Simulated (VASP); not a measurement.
The system is TiSi.

```
Ti Si
1.0
     3.79895    0.00000    0.00000
     0.00000    1.80670    2.13948
     0.00000   -1.80670    2.13948
Ti Si
1 1
Cartesian
  0.0000 0.0000 0.1919
  1.8995 0.0000 2.3819
```

The cell comes from a database or a generator and needn't be the stable form of this composition.

Base run:

- Program: VASP 6.6.1
- Functional: PBE
- Potentials or basis: VASP PAW PBE potentials, release 64 (Ti_sv_GW, Si_GW)
- Cutoff: 600 eV
- k mesh: 7 × 10 × 10
- Occupations: fermi-dirac, width 0.05 eV
- Spin: no spin polarisation

Its results: pressure -0.9 GPa; largest force 0.045 eV/Å.

Task: The run is repeated on the same cell with these changes: potentials or basis from VASP PAW PBE potentials, release 64 (Ti_sv_GW, Si_GW) to VASP PAW PBE potentials, release 64 (Ti_sv, Si). What comes out?

Result: Pressure -0.2 GPa; largest force 0.045 eV/Å.

Time and hardware: of two timed runs behind this (PBE band structure; inputs of 2 atoms), the shorter needed 51 s of wall time and the longer 73 s, on one MPI rank of Intel Xeon Platinum 8488C (Sapphire Rapids). The hosts were shared with other jobs.
